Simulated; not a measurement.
Starting structure of a cell relaxation (symmetry kept):

```
Cu F
1.0
     3.30900    0.00000    0.00000
     0.00000    4.56900    0.00000
    -2.77045    0.00000    4.59082
Cu F
2 4
Direct
  0.00000 0.00000 0.00000
  0.00000 0.50000 0.50000
  0.25580 0.29680 0.29510
  0.74420 0.79680 0.20490
  0.74420 0.70320 0.70490
  0.25580 0.20320 0.79510
```

All numbers below come from an electronic-structure code, DFT PBE+U+D3(BJ), scalar-relativistic, plane waves, PAW.

Plane waves to 420 eV, a k mesh through Γ of 10×6×6 on the computed 6-atom cell and Gaussian smearing (0.02 eV); U_eff Cu 4.00 eV on the d shells (Löwdin-orthogonalised atomic orbitals); collinear spin from starting moments 0.85 0.85 0.11 0.11 0.11 0.11 μB.

**Question.** What does it relax to?

**Answer.** The volume increases by 0.31 Å³/atom to 11.87 Å³/atom, and the energy falls by 3.8 meV/atom. The cell ends with a moment of 2.00 μB (only this magnetic start was tried). Final structure:
```cif
data_structure
_symmetry_space_group_name_H-M 'P 1'
_symmetry_Int_Tables_number 1
_cell_length_a 3.3861
_cell_length_b 4.5499
_cell_length_c 5.3535
_cell_angle_alpha 90.000
_cell_angle_beta 120.250
_cell_angle_gamma 90.000
_cell_volume 71.25
loop_
_atom_site_label
_atom_site_type_symbol
_atom_site_fract_x
_atom_site_fract_y
_atom_site_fract_z
_atom_site_occupancy
Cu1 Cu 0.00000 0.00000 0.00000 1
Cu2 Cu 0.00000 0.50000 0.50000 1
F1 F 0.25483 0.30607 0.28829 1
F2 F 0.74517 0.80607 0.21171 1
F3 F 0.74517 0.69393 0.71171 1
F4 F 0.25483 0.19393 0.78829 1
```

Course of the relaxation (steps run on the plane waves of an earlier cell, and the basis is chosen afresh near the end, so energy and pressure can step there; trial steps that raised the energy were taken back; energies are free energies):

```
step E − E_final (meV/atom) largest force component (eV/Å) P (GPa) V (Å³/atom)
   1                     3.8                           0.106     2.78        11.57
   2                     2.1                           0.058     1.35        11.70
   3                     1.8                           0.008    -0.03        11.83
   4                     1.8                           0.006    -0.04        11.83
   5                     1.7                           0.011    -0.06        11.82
   6                     1.7                           0.005    -0.07        11.83
   7                     1.7                           0.001     0.01        11.82
   8                     0.1                           0.000     0.26        11.82
   9                     0.2                           0.001     0.09        11.86
  10                     0.3                           0.000     0.00        11.87
  11                     0.0                           0.000     0.02        11.87
  12                     0.0                           0.000    -0.01        11.87
  13                     0.0                           0.000    -0.01        11.87
```

The state reached may not be the lowest one.

Run time: the PBE+U+D3(BJ) cell relaxation behind this (6 atoms in its input) took 9.5 min of wall time on one thread (processor not recorded). The program was a development build.
